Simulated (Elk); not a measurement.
Set up this calculation in Elk 11.2.3 (patched build), as the native input.

```yaml
Task: single point
Functional: PBE
Potentials_or_basis: APW+lo
rgkmax: 8
k_mesh: 11 × 11 × 6
Occupations: fermi-dirac, width 0.05 eV
Spin: no spin polarisation
tasks: "[0]"
Muffin-tin_radii: Rh 2.46, Ag 2.46 bohr
gmaxvr: 14
lmaxapw: 10
lmaxo: 10
nrmtscf: 1.5
nempty: 8
epspot: 1e-06
epsengy: 1e-05
maxscl: 120
tforce: yes
```

Crystal: AgRh.

```
CELL_PARAMETERS angstrom
2.77759 0.00000 0.00000
-1.38879 2.40546 0.00000
0.00000 0.00000 4.80860
ATOMIC_POSITIONS crystal
Ag 0.00000 0.00000 0.50000
Rh 0.66667 0.33333 0.00000
```

The cell comes from a database or a generator and needn't be the stable form of this composition.

One way to write it, as run:

elk.in

```
tasks
  0

xctype
  20

rgkmax
  8.0

gmaxvr
  14.0

lmaxapw
  10

lmaxo
  10

nrmtscf
  1.5

nempty
  8

epspot
  1e-06

epsengy
  1e-05

maxscl
  120

stype
  3

swidth
  0.001837466

tforce
  .true.

sppath
  './'

avec
  5.24888098461 0.00000000000 0.00000000000
  -2.62444049231 4.54566427416 0.00000000000
  0.00000000000 0.00000000000 9.08694082233

atoms
  2
  'Ag.in'
  1
  0.0000000000 0.0000000000 0.5000000000   0.000 0.000 0.000
  'Rh.in'
  1
  0.6666666667 0.3333333333 0.0000000000   0.000 0.000 0.000

ngridk
  11 11 6
```

Ag.in

```
 'Ag'                                       : spsymb
 'silver'                                   : spname
  -47.0000                                  : spzn
   196631.6998                              : spmass
  0.291730E-06    2.4600    45.2731    600    : rminsp, rmt, rmaxsp, nrmt
  15                                        : nstsp
   1   0   1   2.00000  T                   : nsp, lsp, ksp, occsp, spcore
   2   0   1   2.00000  T
   2   1   1   2.00000  T
   2   1   2   4.00000  T
   3   0   1   2.00000  T
   3   1   1   2.00000  T
   3   1   2   4.00000  T
   3   2   2   4.00000  T
   3   2   3   6.00000  T
   4   0   1   2.00000  F
   4   1   1   2.00000  F
   4   1   2   4.00000  F
   4   2   2   4.00000  F
   4   2   3   6.00000  F
   5   0   1   1.00000  F
   1                                        : apword
    0.1500   0  F                           : apwe0, apwdm, apwve
   0                                        : nlx
   6                                        : nlorb
   0   2                                    : lorbl, lorbord
    0.1500   0  F                           : lorbe0, lorbdm, lorbve
    0.1500   1  F
   1   2                                    : lorbl, lorbord
    0.1500   0  F                           : lorbe0, lorbdm, lorbve
    0.1500   1  F
   2   2                                    : lorbl, lorbord
    0.1500   0  F                           : lorbe0, lorbdm, lorbve
    0.1500   1  F
   0   2                                    : lorbl, lorbord
    0.1500   0  F                           : lorbe0, lorbdm, lorbve
   -3.4920   0  T
   1   2                                    : lorbl, lorbord
    0.1500   0  F                           : lorbe0, lorbdm, lorbve
   -2.0961   0  T
   2   2                                    : lorbl, lorbord
    0.1500   0  F                           : lorbe0, lorbdm, lorbve
   -0.2735   0  T
```

Rh.in

```
 'Rh'                                       : spsymb
 'rhodium'                                  : spname
  -45.0000                                  : spzn
   187585.2511                              : spmass
  0.298142E-06    2.4600    45.1320    600    : rminsp, rmt, rmaxsp, nrmt
  15                                        : nstsp
   1   0   1   2.00000  T                   : nsp, lsp, ksp, occsp, spcore
   2   0   1   2.00000  T
   2   1   1   2.00000  T
   2   1   2   4.00000  T
   3   0   1   2.00000  T
   3   1   1   2.00000  T
   3   1   2   4.00000  T
   3   2   2   4.00000  T
   3   2   3   6.00000  T
   4   0   1   2.00000  F
   4   1   1   2.00000  F
   4   1   2   4.00000  F
   4   2   2   4.00000  F
   4   2   3   4.00000  F
   5   0   1   1.00000  F
   1                                        : apword
    0.1500   0  F                           : apwe0, apwdm, apwve
   0                                        : nlx
   6                                        : nlorb
   0   2                                    : lorbl, lorbord
    0.1500   0  F                           : lorbe0, lorbdm, lorbve
    0.1500   1  F
   1   2                                    : lorbl, lorbord
    0.1500   0  F                           : lorbe0, lorbdm, lorbve
    0.1500   1  F
   2   2                                    : lorbl, lorbord
    0.1500   0  F                           : lorbe0, lorbdm, lorbve
    0.1500   1  F
   0   2                                    : lorbl, lorbord
    0.1500   0  F                           : lorbe0, lorbdm, lorbve
   -3.0301   0  T
   1   2                                    : lorbl, lorbord
    0.1500   0  F                           : lorbe0, lorbdm, lorbve
   -1.8089   0  T
   2   2                                    : lorbl, lorbord
    0.1500   0  F                           : lorbe0, lorbdm, lorbve
   -0.2190   0  T
```

Potentials or basis: APW+lo.

Command:

```sh
$ OMP_NUM_THREADS=2 elk
```

It gave:

The band gap on the k mesh is none (metal or under the smearing width). The density of states at the Fermi level is 3.07 states/eV per cell.

It took 76 s on 2 threads of Arm Neoverse V1, with other jobs on the host, peak memory 0.12 GiB.
